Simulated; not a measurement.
**C₄H₁₀O: a ladder of functionals and wavefunction methods**

How much do the methods differ for C₄H₁₀O? The plan is to run it at one geometry with functionals of several rungs and with coupled cluster. The yardstick is the atomisation energy at the CCSD(T) limit.

Computed with an electronic-structure code, Gaussian basis. Level: functionals in def2-TZVPP, the program's frozen cores in correlated methods.

Plan: PBE-D4, r2SCAN-D4, PBE0-D4, B3LYP-D4, ωB97X-V, ωB97M-V, B2PLYP; CCSD(T)/def2-TZVPP; MP2/def2-QZVPP; extrapolation to the limit.

## Step 1: The relaxed structure

All runs share one geometry, relaxed beforehand with PBE0-D4 in a triple-zeta def2 set.

SMILES `CCCCO`, 15 atoms, charge 0, spin multiplicity 1.

Atoms are counted from 1 here; the program's logs count them from 0.

Bond lengths: C1–C2 1.521 Å, C1–H6 1.092 Å, C1–H7 1.092 Å, C1–H8 1.094 Å, C2–C3 1.523 Å, C2–H9 1.096 Å, C2–H10 1.094 Å, C3–C4 1.517 Å, C3–H11 1.096 Å, C3–H12 1.098 Å, C4–O5 1.412 Å, C4–H13 1.092 Å, C4–H14 1.101 Å, O5–H15 0.961 Å. Angles: C2–C1–H6 111.1°, C2–C1–H7 112.0°, C2–C1–H8 111.0°, H6–C1–H7 107.3°, H6–C1–H8 107.7°, H7–C1–H8 107.6°, C1–C2–C3 114.0°, C1–C2–H9 109.6°, C1–C2–H10 109.1°, C3–C2–H9 109.3°, C3–C2–H10 108.6°, H9–C2–H10 105.9°, C2–C3–C4 113.8°, C2–C3–H11 110.1°, C2–C3–H12 109.0°, C4–C3–H11 108.7°, C4–C3–H12 108.4°, H11–C3–H12 106.5° and more.

## Step 2: PBE-D4 (GGA)

Input file in.yaml:

```yaml
crystal:
  periodic: [false, false, false]
  atoms:
    - {symbol: C, position_ang: [-1.054905, 0.793178, 1.333585]}
    - {symbol: C, position_ang: [-0.025118, 1.149757, 0.272545]}
    - {symbol: C, position_ang: [0.114364, 0.107780, -0.830118]}
    - {symbol: C, position_ang: [0.663276, -1.222276, -0.350306]}
    - {symbol: O, position_ang: [0.794774, -2.169270, -1.389634]}
    - {symbol: H, position_ang: [-1.170226, 1.602867, 2.057565]}
    - {symbol: H, position_ang: [-0.775449, -0.103804, 1.890785]}
    - {symbol: H, position_ang: [-2.034157, 0.609368, 0.882199]}
    - {symbol: H, position_ang: [0.950775, 1.308783, 0.746461]}
    - {symbol: H, position_ang: [-0.296943, 2.106873, -0.183162]}
    - {symbol: H, position_ang: [-0.855153, -0.064993, -1.310463]}
    - {symbol: H, position_ang: [0.783402, 0.497742, -1.608113]}
    - {symbol: H, position_ang: [-0.012512, -1.680366, 0.374914]}
    - {symbol: H, position_ang: [1.625167, -1.062069, 0.160643]}
    - {symbol: H, position_ang: [1.359506, -1.791472, -2.068799]}
basis:
  gaussian: {orbitals: def2-TZVPP}
hamiltonian: {xc: pbe, dispersion: d4}
output: {forces: true, orbitals: {seedname: orbitals}}
```

Run with:

```console
$ dft run in.yaml --threads 4 --pin off --events-out ev --progress --plain --max-ram 10444MiB
```

The runs that follow: r2SCAN-D4 (meta-GGA); PBE0-D4 (hybrid); B3LYP-D4 (hybrid); ωB97X-V (range-separated); ωB97M-V (range-separated); B2PLYP (double hybrid); CCSD(T) in def2-TZVPP; MP2 in def2-QZVPP.

**Question.** What will the summary of the whole plan be? Wanted: atomisation energy, CCSD(T)/CBS; farthest; mean size of error, hybrid; mean size of error, range-separated; gap, smallest and largest; T1 diagnostic; triples share of the correlation energy.

**Answer**, as computed:

| quantity | value |
| --- | --- |
| atomisation energy, CCSD(T)/CBS | 5852.9 kJ/mol |
| functionals within 29.3 kJ/mol (0.5 %) | r2SCAN-D4, PBE0-D4, B3LYP-D4, ωB97X-V, ωB97M-V |
| farthest | PBE-D4 (+100.1 kJ/mol) |
| mean size of error, hybrid | 12.8 kJ/mol |
| mean size of error, range-separated | 5.2 kJ/mol |
| gap, smallest and largest | 6.35 eV (PBE-D4), 13.21 eV (ωB97X-V) |
| T1 diagnostic | 0.0091 |
| triples share of the correlation energy | 3.6 % |

In words: PBE-D4 is off by +100.1 kJ/mol. Double hybrids carry the basis error of their MP2 part in triple zeta, and no dispersion term here, so their miss is partly the set-up's. The reference freezes the cores and leaves out relativity and excitations past (T), so misses under about 29.3 kJ/mol can't be ranked. Hartree-Fock recovers 74 % of the binding; the rest is correlation. Orbital gaps span 6.4 to 13.2 eV; exact exchange widens them.

**Sources of the measured values.**

The dipole moments of two conformers of the free n-butanol molecule, TGt and GTg′, have been measured through the Stark effect by Fourier-transform microwave spectroscopy in supersonic expansions, with argon as the carrier gas for TGt and neon for GTg′ [1]. The values belong to the vibrational ground state, not to the equilibrium geometry. The total moment is 1.4032 ± 0.0011 D for TGt and 1.6532 ± 0.0016 D for GTg′ [1]. The difference of 0.2500 D is far larger than either uncertainty, so a calculation has to be compared conformer by conformer.

The components along the principal inertial axes, given as magnitudes, are as follows. For TGt, |μₐ| is 0.7137 ± 0.001 D, |μ_b| is 0.8989 ± 0.0008 D and |μ_c| is 0.8071 ± 0.0008 D [1]. For GTg′, |μₐ| is 1.0881 ± 0.0011 D, |μ_b| is 1.0304 ± 0.0012 D and |μ_c| is 0.6980 ± 0.0016 D [1]. The largest component thus lies along b in TGt and along a in GTg′.

For the formation enthalpy of the gas from the elements, a reference work gives the compiled values −246.02 kJ/mol at 0 K and −274.43 kJ/mol at 298 K [2]. They differ by 28.41 kJ/mol because the heat content of the elements between the two temperatures exceeds that of the molecule. The 0 K value is the closer one to a static calculation, but it still includes zero-point energy, which for the molecule alone amounts to roughly 3.7 eV. As compiled values, these two serve as a general check rather than a fine test.

Sources

[1] "Electric Dipole Moments from Stark Effect in Supersonic Expansion: n-Propanol, n-Butanol, and n-Butyl Cyanide" (2023, doi:10.3390/molecules28041692)
[2] a printed reference work, on gas-phase heats of formation of small molecules

Timing: 9 of the runs behind this (inputs of 15 atoms) took 2.3 s to 6.7 min of wall time each (median 4.7 s), on 4 threads of AMD EPYC 9R14. For example: PBE-D4/def2-TZVPP single point, 2.3 s; PBE0-D4/def2-TZVPP single point, 2.3 s; B3LYP-D4/def2-TZVPP single point, 3.8 s; wB97X-V/def2-TZVPP single point, 5.5 s; MP2/def2-QZVPP single point, 22 s; CCSD(T)/def2-TZVPP single point, 6.7 min. This isn't a like-for-like benchmark. The hosts were shared, and the program was a development build.
